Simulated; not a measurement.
Crystal: MoN2.

```
CELL_PARAMETERS angstrom
5.36471 -1.86900 0.00000
5.36471 1.86900 0.00000
-1.58576 0.00000 3.87321
ATOMIC_POSITIONS crystal
Mo 0.61685 0.61685 0.30784
Mo 0.38315 0.38315 0.69216
N 0.58500 0.58500 0.84491
N 0.41501 0.41501 0.15509
N 0.83340 0.83340 0.55653
N 0.16659 0.16659 0.44347
```

The cell comes from a database or a generator and needn't be the stable form of this composition.

| Quantity | Value |
| --- | --- |
| Program | unnamed code |
| Task | relaxation of cell and atoms |
| Functional | PBE |
| Potentials or basis | built-in PAW |
| Cutoff | 420 eV (not typed: the program's choice for these potentials) |
| k mesh | 8 × 8 × 7 |
| Occupations | fermi-dirac, width 0.05 eV |
| Spin | no spin polarisation |

At the start: volume 12.95 Å³/atom.

**Question.** Where does the relaxation end?

**Answer.** It ends after 15 steps and the volume is 12.72 Å³/atom (-1.7 %); space group C2/m (No. 12, to 0.05 Å).

Step by step:
```tsv
step	energy change (eV)	largest force (eV/Å)	volume (Å³)
1	0.0000	0.4193	77.67
2	-0.0320	0.1542	76.53
3	-0.0466	0.1885	76.43
4	-0.0481	0.5597	76.68
5	-0.0610	0.1448	76.76
6	-0.0655	0.1063	76.42
7	-0.0675	0.0371	76.41
8	-0.0677	0.0099	76.45
9	-0.0679	0.0100	76.41
10	-0.0679	0.0036	76.41
11	-0.0656	0.0033	76.41
12	-0.0659	0.0105	76.32
13	-0.0658	0.0039	76.35
14	-0.0659	0.0008	76.34
15	-0.0657	0.0008	76.34
```

Final structure:
```
Mo N
1.0
     5.28029   -1.88151    0.09490
     5.28029    1.88151    0.09490
    -1.49230    0.00000    3.81542
Mo N
2 4
Direct
  0.61915 0.61915 0.30358
  0.38085 0.38085 0.69642
  0.58218 0.58218 0.83143
  0.41782 0.41782 0.16857
  0.82764 0.82764 0.60070
  0.17236 0.17236 0.39930
```

Caveat: the plane-wave basis is chosen anew once the cell has moved, so the energies of steps on either side of that aren't comparable; the pressure holds a Pulay correction of +0.5 GPa for the finite cutoff.

Cost: the PBE cell relaxation behind this (6 atoms in its input) took 50 s (wall time) on 2 threads of AMD EPYC 9R45 (Zen 5), with a peak memory of 0.57 GiB. Launch command: `dft run input.yaml --threads 2 --pin off --max-ram 5632MiB --backend cpu --events-out ev --progress --plain --runs-dir out`. The host was shared, and the program was a development build.
